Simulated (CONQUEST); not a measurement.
## SnS: single point with PBE

Crystal: SnS.

```
Sn S
1.0
     3.98700    0.00000    0.00000
     0.00000    4.33400    0.00000
     0.00000    0.00000   11.20000
Sn S
4 4
Direct
  0.75000 0.88020 0.88060
  0.25000 0.38020 0.61940
  0.75000 0.61980 0.38060
  0.25000 0.11980 0.11940
  0.75000 0.52070 0.14920
  0.25000 0.02070 0.35080
  0.75000 0.97930 0.64920
  0.25000 0.47930 0.85080
```

```yaml
Program: CONQUEST 1.3
Task: single point
Functional: PBE
Potentials_or_basis: PseudoDojo NC PBE, SZP, grid cutoff 120 Ha
k_mesh: 7 × 6 × 3
Occupations: fermi-dirac, width 0.05 eV
Spin: no spin polarisation
Solver: diagonalisation
SCF_tolerance: 1e-06
```

```yaml
Pressure: 4.9 GPa
Largest_force: 0.607 eV/Å
Band_gap_on_the_k_mesh: 0.95 eV, indirect (least direct gap 1.09 eV)
Mulliken_charges: Sn +0.39; S -0.39 e
```

Forces on the atoms (eV/Å):
```
Sn   0.000  0.381  0.472
Sn   0.000  0.381 -0.472
Sn   0.000 -0.381  0.472
Sn   0.000 -0.381 -0.472
S    0.000  0.420 -0.389
S    0.000  0.420  0.389
S    0.000 -0.420 -0.389
S    0.000 -0.420  0.389
```

Stress tensor (GPa, compression positive):
```
5.28 0.00 0.00
0.00 3.99 0.00
0.00 0.00 5.44
```

Run time: 37 s on 1 thread of Intel(R) Xeon(R) 6975P-C (Granite Rapids) (shared host), peak memory 0.95 GiB.

The gap isn't set beside the measured one, since this odd mesh misses points on the zone boundary.

Caveat: the atomic basis is small; Mulliken charges move with the basis; spin-orbit coupling is left out, which moves the levels of the heavy elements; an odd mesh through Γ misses points on the zone boundary, where band edges often lie; the basis of atomic orbitals isn't converged, which shifts pressures, moduli and gaps.
